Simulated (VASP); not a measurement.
Runs of VASP 6.6.1 on CaCl2. The structure is tetragonal, space group P4_2/mnm (No. 136). Conventional cell: a = 6.405 Å, b = 6.405 Å, c = 4.184 Å, α = 90.00°, β = 90.00°, γ = 90.00°. Around Ca (site symmetry mmm) lie 6 Cl at 2.75 Å. Cl (site symmetry m2m) has 3 Ca at 2.75 Å as nearest neighbours. The cell comes from a database or a generator and needn't be the stable form of this composition.

```csv
level,potentials or basis,gap on the mesh (eV),pressure (GPa),relaxed volume (Å³/atom)
PBE,"VASP PAW PBE potentials, release 64 (Ca_sv, Cl)",(b),0.0,(a)
LDA,"VASP PAW LDA potentials, release 64 (Ca_sv, Cl)",5.08,0.0,26.50
BLYP,"VASP PAW PBE potentials, release 64 (Ca_sv, Cl)",(c),0.0,30.28
RPBE,"VASP PAW PBE potentials, release 64 (Ca_sv, Cl)",5.46,0.0,30.97
PBEsol,"VASP PAW PBE potentials, release 64 (Ca_sv, Cl)",5.26,0.0,27.85
```

Alike in all rows: task relaxation of cell and atoms; no spin polarisation; cell relaxed; k mesh 3 × 3 × 5; cutoff (eV) 600; smearing fermi-dirac 0.05 eV.

Estimate the missing entries.

(a) 29.23; (b) 5.34; (c) 5.25.

Caveats: an odd mesh through Γ misses points on the zone boundary, where band edges often lie; the PAW data sets were made with another functional, which shifts forces and pressure a little (some runs).

Wall time of the runs with 6 atoms in the input: PBEsol cell relaxation, 3.2 min; LDA cell relaxation, 6.3 min; BLYP cell relaxation, 7.2 min; PBE cell relaxation, 8 min; RPBE cell relaxation, 8.7 min. They ran on one MPI rank of AMD EPYC 7R43 (Zen 3). Launch command: `mpirun -np 1 vasp_std > vasp.out`. This isn't a like-for-like benchmark. The hosts were shared, so the times are rough.
